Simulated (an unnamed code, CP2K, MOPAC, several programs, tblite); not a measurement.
Energy against volume for a 9-atom cell of K₂SnCl₆ started from a crystallographic database, at fixed shape and fractional coordinates, computed by several methods (PBE and r2SCAN, where shown, with plane waves in the unnamed code); the cell shown is that of r2SCAN+rVV10. With free coordinates or axes held, a curve is too stiff, and on another method's shape its minimum isn't the method's own volume. Space group Fm-3m (No. 225), cubic; conventional cell a = 9.884 Å, 26.83 Å³ an atom. K is surrounded by 12 Cl at 3.49 Å; Sn is surrounded by 6 Cl at 2.44 Å; Cl is surrounded by 1 Sn at 2.44 Å and 4 K at 3.49 Å. Calculated for a static, non-magnetic cell. Energies count from each curve's lowest point; fits are third-order Birch-Murnaghan.

```yaml
crystal:
  lattice:
    - [0.00000, 4.94222, 4.94222]
    - [4.94222, 0.00000, 4.94222]
    - [4.94222, 4.94222, 0.00000]
  atoms:
    - { symbol: K, position: [0.25000, 0.25000, 0.25000] }
    - { symbol: K, position: [0.75000, 0.75000, 0.75000] }
    - { symbol: Sn, position: [0.00000, 0.00000, 0.00000] }
    - { symbol: Cl, position: [0.75352, 0.24648, 0.24648] }
    - { symbol: Cl, position: [0.24648, 0.75352, 0.24648] }
    - { symbol: Cl, position: [0.24648, 0.75352, 0.75352] }
    - { symbol: Cl, position: [0.75352, 0.24648, 0.75352] }
    - { symbol: Cl, position: [0.24648, 0.24648, 0.75352] }
    - { symbol: Cl, position: [0.75352, 0.75352, 0.24648] }
```

light PBE (260 eV, its own mesh), on the shape of the cell shown:
```
V (Å³/atom)  E (meV/atom)
     24.680         75.70
     25.753         38.93
     26.826         12.53
     27.899          0.00
     28.972          1.62
     30.045          7.61
```
The points scatter about a smooth fit, as a low cutoff and a light mesh can make them, so no fit is quoted.

PBE/SZV (CP2K), on the shape of the cell shown:
```csv
V (Å³/atom),E (meV/atom)
23.607,324.46
25.216,182.51
26.826,88.98
28.435,31.21
30.045,0.00
```
The lowest point is an end point, so the minimum isn't bracketed.

PBE/DZVP (CP2K), on the shape of the cell shown:
```tsv
V (Å³/atom)	E (meV/atom)
23.607	141.89
25.216	61.00
26.826	17.14
28.435	0.00
30.045	2.19
```
V₀ = 29.01 Å³ an atom and B₀ = 31 GPa.

GFN1-xTB (tblite), on the shape of the cell shown, as a cluster of 36 atoms at the zone centre:
```csv
V (Å³/atom),E (meV/atom)
23.607,18.89
25.216,0.00
26.826,6.08
28.435,29.50
30.045,65.03
```
V₀ = 25.55 Å³ an atom and B₀ = 36 GPa.

Question: PM7 (MOPAC), on the shape of the cell shown, as a cluster of 36 atoms at the zone centre, gives

| V (Å³/atom) | E (meV/atom) |
| --- | --- |
| 23.607 | 0.81 |
| 25.216 | 0.00 |
| 26.826 | 35.63 |
| 28.435 | 96.78 |
| 30.045 | 177.69 |

What equilibrium volume and bulk modulus follow?

Answer: V₀ = 24.42 Å³ an atom and B₀ = 63 GPa.

Wall time of the runs, where recorded: PBE single point in the unnamed code (6 runs, 9 atoms), 0.77 to 1.4 s each on 2 threads. They ran on Arm Neoverse V1. The times give a sense of scale. The hosts were shared, and the unnamed code was a development build.
